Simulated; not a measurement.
Theory: DFT PBE, scalar-relativistic, plane waves, PAW. Settings: cutoff 420 eV, Γ-centred meshes no coarser than 0.19 Å⁻¹ for metals and 0.3 Å⁻¹ for insulators (2π included), Gaussian smearing.

All energies are static (0 K, no zero-point motion). The comparison covers the computed candidates alone. Spin–orbit coupling is left out. No run is spin-polarised.

Task: Which of these relaxed structures of BaTe is the lowest in energy?
A. Space group Pm-3m (No. 221), cubic, a = 4.245 Å. Ba has 8 Te at 3.68 Å and 6 Ba at 4.24 Å; Te is coordinated by 8 Ba at 3.68 Å and 6 Te at 4.24 Å.
B. Space group Fm-3m (No. 225), cubic, a = 7.065 Å. Ba is coordinated by 6 Te at 3.53 Å; around Te lie 6 Ba at 3.53 Å.

Result: B. The Fm-3m (No. 225) one; the other lies 165 meV/atom higher.

Run times: 10 of the runs behind this (PBE cell relaxation) took 2 s to 2.8 min of wall time each (median 11 s), on 1 to 4 threads of various Arm Neoverse and Intel Xeon processors (where recorded). Some shared hosts; development build.
